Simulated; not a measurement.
CuCl:

```
Cu Cl
1.0
     3.91000    0.00000    0.00000
    -1.95500    3.38616    0.00000
     0.00000    0.00000    6.42000
Cu Cl
2 2
Direct
  0.66667 0.33333 0.50000
  0.33333 0.66667 0.00000
  0.66667 0.33333 0.88500
  0.33333 0.66667 0.38500
```

```yaml
Program: an electronic-structure code
Task: relaxation of cell and atoms
Functional: RPBE
Dispersion: D3(BJ)
Potentials_or_basis: built-in PAW
Cutoff: "420 eV (not typed: the program's choice for these potentials)"
k_mesh: 8 × 8 × 4
Occupations: fermi-dirac, width 0.05 eV
Spin: no spin polarisation
```

At the start: volume 21.25 Å³/atom.

**Question.** How do energy, volume and symmetry change on relaxing?

**Answer.** It ends after 17 steps and the volume is 16.07 Å³/atom (-24.4 %); space group P6_3mc (No. 186, to 0.05 Å).

Step by step:
```csv
step,energy change (eV),largest force (eV/Å),volume (Å³)
1,0.0000,0.0683,85.00
2,-0.2926,0.0854,78.34
3,-0.4631,0.0732,69.60
4,-0.4653,0.0624,70.11
5,-0.4661,0.0612,70.08
6,-0.4667,0.0301,69.99
7,-0.4681,0.0392,69.96
8,-0.4725,0.0471,69.77
9,-0.4922,0.1739,69.03
10,-0.5202,0.3170,67.51
11,-0.5470,0.2365,64.38
12,-0.5540,0.0109,64.02
13,-0.5541,0.0008,64.48
14,-0.5542,0.0004,64.39
15,-0.5480,0.0027,64.39
16,-0.5481,0.0002,64.30
17,-0.5481,0.0002,64.30
```

Final structure:
```
Cu Cl
1.0
     3.26218    0.00000    0.00000
    -1.63109    2.82513    0.00000
     0.00000    0.00000    6.97651
Cu Cl
2 2
Direct
  0.66667 0.33333 0.53846
  0.33333 0.66667 0.03846
  0.66667 0.33333 0.84654
  0.33333 0.66667 0.34654
```

Caveat: the volume moved by over 15 %; the plane-wave basis is chosen anew once the cell has moved, so the energies of steps on either side of that aren't comparable; the volume moved by -24 % from the deposited cell, more than functionals usually miss; the PAW data sets come from PBE, with cores solved anew for the run's functional, which leaves a small shift of forces and pressure.

A run of the RPBE+D3(BJ) cell relaxation behind this (4 atoms in its input) took 83 s of wall time on one thread of Intel Xeon at 2.3 GHz, with a peak memory of 0.4 GiB. The command was `dft run input.yaml --threads 1 --pin off --max-ram 3584MiB --backend cpu --events-out ev --progress --plain --runs-dir out`. The host was shared, and the program was a development build.
